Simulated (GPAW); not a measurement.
## CeSb: single point with PBE

CeSb:

```
Ce Sb
1.0
     4.07187    0.00000    0.00000
     0.00000    4.07187    0.00000
     0.00000    0.00000    3.37925
Ce Sb
1 1
Cartesian
  0.0000 0.0000 0.0000
  2.0359 2.0359 1.6896
```

The cell comes from a database or a generator and needn't be the stable form of this composition.

| Quantity | Value |
| --- | --- |
| Program | GPAW 26.7.0 |
| Task | single point |
| Functional | PBE |
| Potentials or basis | GPAW PAW data sets (gpaw-data 1.2.1) |
| Cutoff | 800 eV |
| Basis | pw |
| k mesh | 7 × 7 × 8 |
| Occupations | fermi-dirac, width 0.05 eV |
| Spin | collinear spin, ferromagnetic start |
| Starting moments | [1.0, 0.0] μB |

```json
{
  "Pressure": "0.3 GPa",
  "Band gap on the k mesh": "none (metal or under the smearing width)",
  "Net moment": "1.01 μB per cell",
  "Site moments": "Ce +0.78; Sb -0.03 μB"
}
```

Stress tensor (GPa, compression positive):
```
0.03 0.00 0.00
0.00 0.03 0.00
0.00 0.00 0.73
```

Levels at points of the mesh, in eV from the Fermi level:
Spin up:
| k point | band 11 | band 12 | band 13 | band 14 | band 15 | band 16 | band 17 | band 18 |
| --- | --- | --- | --- | --- | --- | --- | --- | --- |
| (0.00, 0.00, 0.00) | -1.36 | -1.26 | -0.96 | -0.96 | 0.07 | 0.07 | 0.20 | 0.26 |
| (0.00, 0.00, 0.50) | -5.04 | -1.58 | -1.58 | -0.11 | 0.08 | 0.11 | 0.14 | 0.14 |
Spin down:
```
           k point  band 11  band 12  band 13  band 14  band 15  band 16
(0.00, 0.00, 0.00)    -1.08    -0.79    -0.79    -0.66     0.60     0.60
(0.00, 0.00, 0.50)    -4.96    -1.48    -1.48     0.30     0.44     0.62
```

Wall time 3.9 min on 1 thread of Arm Neoverse V1, with other jobs on the host, peak memory 0.35 GiB.

Caveat: one-centre terms of the f shell are cut off; the magnetic or orbital state may not be the lowest; spin-orbit coupling is left out, which moves the levels of the heavy elements; without U or exact exchange the f levels are misplaced, which can close gaps and shift moments and volumes. The state reached can hang on the start; a lower one may exist.
